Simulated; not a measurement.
## Al vacancy in AlP

These are results of DFT PBE, scalar-relativistic, plane waves, PAW, not measurements. Run with 420 eV cutoff, 2×2×2 k-mesh, shifted by half a step, Gaussian smearing of 0.01 eV, collinear spin.

Host crystal, relaxed:

```xyz
4
Lattice="3.8876 0.0000 0.0000 -1.9438 3.3668 0.0000 0.0000 0.0000 6.3808" Properties=species:S:1:pos:R:3 pbc="T T T"
Al    0.0000    2.2445    0.0003
Al    1.9438    1.1223    3.1907
P     0.0000    2.2445    2.3925
P     1.9438    1.1223    5.5829
```

Supercell of 48 atoms, rows in host cell vectors: -2 0 -1; 2 2 -1; 0 -2 -1. Atoms relax at the host's cell, keeping the symmetry that the supercell leaves at the site. The cell is small, so energies carry finite-size errors of tenths of an eV. The host's Kohn–Sham gap is 1.96 eV.

Starting moments were lost in some runs.

Defect: Al vacancy at (0.333, 0.667, 0.000) of the host cell, charge -2.

(1) Give the relaxed supercell.

Answers

(1)
```xyz
47
Lattice="-7.7752 0.0000 -6.3808 3.8876 6.7336 -6.3808 3.8876 -6.7336 -6.3808" Properties=species:S:1:pos:R:3 pbc="T T T"
Al   -1.9438   -1.1223   -6.3829
Al   -0.0064   -4.4088  -12.7754
Al    2.0165   -1.1568   -6.3946
Al   -0.0663    2.1988  -12.7754
Al    0.0008    2.2409   -6.3842
Al   -3.8776   -4.4104  -12.7847
Al   -1.9411    5.6138  -12.7651
Al    1.8707   -1.1529  -12.7847
Al    3.8841    2.2456  -12.7651
Al   -3.8245    2.1965  -12.7847
Al    5.8314   -1.1223  -12.7495
Al   -0.0873   -2.1841   -9.5689
Al    3.9049    4.4874   -9.5721
Al    1.9366   -5.5956   -9.5721
Al   -3.7917   -2.1992   -9.5689
Al    1.9326    1.1087   -9.5787
Al   -5.8141    1.1193   -9.5787
Al    1.9377    1.1388  -15.9595
Al   -0.0100    4.4749   -9.5721
Al    3.8727   -2.2360   -9.5151
Al   -1.9290    1.1309  -15.8959
Al   -1.9525    1.0165   -9.5689
Al    0.0001   -2.2617  -15.8959
P    -1.9438   -1.1223  -10.5006
P    -1.9438   -1.1223   -3.9779
P    -0.0039   -4.4611  -10.3640
P     1.9699   -1.1328   -3.9832
P    -0.0222    2.2272  -10.3640
P     0.0073    2.2496   -3.9883
P    -3.8910   -4.4672  -10.3774
P    -1.9519    5.6151  -10.3691
P     1.9266   -1.1361  -10.3774
P     3.8884    2.2356  -10.3691
P    -3.8670    2.2366  -10.3774
P     5.8314   -1.1223  -10.3686
P     0.0170   -2.2374   -7.1597
P     3.8858    4.4776   -7.1759
P     1.9546   -5.6072   -7.1759
P    -3.8900   -2.2628   -7.1597
P     1.9501    1.1148   -7.1784
P    -5.8281    1.1314   -7.1784
P     1.9342    1.1205  -13.5592
P    -0.0090    4.4963   -7.1759
P     3.9748   -2.1932   -7.1690
P    -1.9429    1.0211  -13.5499
P    -1.9585    1.1335   -7.1597
P    -0.0881   -2.1947  -13.5499
```
Around the defect: 1 P at 2.26 Å, 3 P at 2.28 Å. The run ended with a moment of 1.00 μB, which may not be the ground spin state.

Wall time of the runs, where recorded: PBE single point (48 atoms), 4.6 s on 4 threads of Intel Xeon 6975P-C (Granite Rapids); PBE relaxation (4 runs, 47 atoms), 1.9 to 3.8 min each on 4 threads of Arm Neoverse V1. Launch command: `dft run input.yaml --threads 4 --pin off --max-ram 6144MiB --backend cpu --events-out ev --progress --plain --runs-dir out`. Each time covers all that its run computed. The machines were shared, and the program was a development build.
